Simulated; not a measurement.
Sn: the change of pressure with volume per atom

All results are calculated. Periodic Kohn-Sham DFT of a crystal at fixed atoms; pressure and stress are positive in compression; the energy is the free energy less that of spherical unpolarised free atoms; site moments are those in the method's own spheres, positive along +z.

Cell of the first row (space group I4/mmm, No. 139):
```
cell vectors (Å)
  -1.5583     1.5583     2.8561
   1.5583    -1.5583     2.8561
   1.5583     1.5583    -2.8561
atoms (fractions of the cell vectors)
Sn  0.00000  0.00000  0.00000
```

Settings of every row: method frozen-core PAW; functional PBE; relativity scalar; k mesh 18x18x18; filling fermi-dirac; smearing width 0.03 eV; wave cutoff 420 eV; paw set soft_2.

Atom start moment: 0 on all atoms.

| row | volume per atom (Å³) | pressure (GPa) |
| --- | --- | --- |
| 1 | 27.741 | 1.081 |
| 2 | 28.332 | 0.054 |
| 3 | 28.627 | -0.415 |
| 4 | 28.922 | -0.854 |
| 5 | 29.217 | -1.263 |
| 6 | 29.512 | -1.644 |
| 7 | 29.807 | -2.003 |
| 8 | 30.102 | ? |
| 9 | 30.397 | -2.669 |
| 10 | 30.693 | -2.979 |
| 11 | 31.283 | -3.549 |

Question: what pressure should row 8 give?

Worked fit of pressure. Take u = (V_r/V)^(2/3) − 1 with V_r = 29.364 Å³ an atom, which is twice the finite (Eulerian) strain; such expansions in the strain, on which the Birch-Murnaghan equation of state is built, carry the rest volume and the bulk modulus. The shown rows have u = 0.03863, 0.02414, 0.01709, 0.01016, 0.00335, -0.00335, -0.00993, -0.02279, -0.02908, -0.04133. Least squares give pressure = −1.454 + 57.331 × u + 189.13 × u² + 684 × u³ GPa; a parabola predicts inner rows, each left out in turn, worse (root mean square 0.0099 against 0.0032 GPa). The rows lie off it by -0.001, 0.004, 0.001, -0.003, -0.003, 0.000, 0.002, 0.001, -0.001, 0.000. The pressure vanishes at u = 0.0234, or V = 28.36 Å³ an atom, and there the bulk modulus at fixed shape and fractions is B = −V dP/dV = (2/3)(1 + u) dP/du = 45.9 GPa. Letting shape and atoms relax would as a rule lower it, by much in layered, chain or molecular crystals. The withheld row has u = -0.01641, so the fit gives −1.454 + 57.331 × (-0.01641) + 189.13 × (-0.01641)² + 684 × (-0.01641)³ = -2.347 GPa.

The calculation gave -2.345 GPa. The fit lies 0.002 GPa (0.043 % of the column's range) below it; its largest miss of a shown row is 0.004 GPa.

Time and hardware: 11 timed runs behind this took 4.9 to 10 s of wall time each (median 6.1 s), on one thread of Intel Xeon 6975P-C (Granite Rapids). Launch command: `dft run input.yaml --threads 1 --pin off --max-ram 3072MiB --backend cpu --events-out ev --progress --plain --runs-dir out`. The hosts were shared, so the times are rough. The program was a development build.
